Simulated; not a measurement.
**BaGaGeH under changes of volume**

One of the cells (21.108 Å³/atom); the others are scaled copies at fixed shape and fractional positions:

```
Ba Ge Ga H
1.0
     4.33440    0.00000    0.00000
    -2.16720    3.75370    0.00000
     0.00000    0.00000    5.18950
Ba Ge Ga H
1 1 1 1
Direct
  0.00000 0.00000 0.00000
  0.33333 0.66667 0.44370
  0.66667 0.33333 0.54320
  0.66667 0.33333 0.87300
```

```yaml
Program: an electronic-structure code
Functional: LDA
Potentials_or_basis: built-in PAW
Cutoff: "420 eV (not typed: the program's choice for these potentials)"
k_mesh: 7 × 7 × 5
Occupations: gaussian, width 0.1 eV
Spin: no spin polarisation
```

| volume (Å³/atom) | energy over the lowest point (meV/atom) | pressure (GPa) | gap on the mesh (eV) | largest force (eV/Å) |
| --- | --- | --- | --- | --- |
| 19.842 | 0.00 | 0.2 | 0.71 | 0.243 |
| 20.264 | ? | ? | ? | ? |
| 20.686 | 4.99 | -2.0 | 0.54 | 0.143 |
| 21.108 | 11.55 | -2.9 | 0.48 | 0.100 |
| 21.531 | 20.40 | -3.8 | 0.42 | 0.060 |
| 21.953 | 31.30 | -4.5 | 0.38 | 0.070 |
| 22.375 | 44.01 | -5.1 | 0.34 | 0.111 |

What does the run at 20.264 Å³/atom give?

Energy over the lowest point 1.04 meV/atom; pressure -1.0 GPa; gap on the mesh 0.62 eV; largest force 0.191 eV/Å.

Worked out: A Birch-Murnaghan fit of order 3 (a polynomial in V^(-2/3)) to the other rows has its minimum at 19.91 Å³/atom with B0 = V·E''(V) = 58 GPa and B' = 4.6 at fixed shape and positions, which overstates the stiffness. It gives 1.04 meV/atom at 20.264 Å³/atom, against the run's 1.04, and -dE/dV = -1.0 GPa, against -1.0. A parabola through the other rows of the gap, of slope -3.99 eV per unit of ln V (its deformation potential) there, gives 0.62 eV, against the run's 0.62.

Energies are extrapolated to zero smearing.

Caveats: odd divisions of the mesh miss points on the zone boundary, where band edges often lie, so the gap on the mesh can be too wide; spin-orbit coupling is left out, which moves the levels of the heavy elements; the PAW data sets come from PBE, with cores solved anew for the run's functional, which leaves a small shift of forces and pressure.

A mesh can miss the band edges.

Run times: 7 timed runs behind this (LDA single point; inputs of 4 atoms) took 2.6 to 3.5 s of wall time each (median 2.9 s), on 2 threads of Intel Xeon Platinum 8375C (Ice Lake). Launch command: `dft run input.yaml --threads 2 --pin off --max-ram 5632MiB --backend cpu --events-out ev --progress --plain --runs-dir out`. The hosts were shared, so the times are rough. The program was a development build.
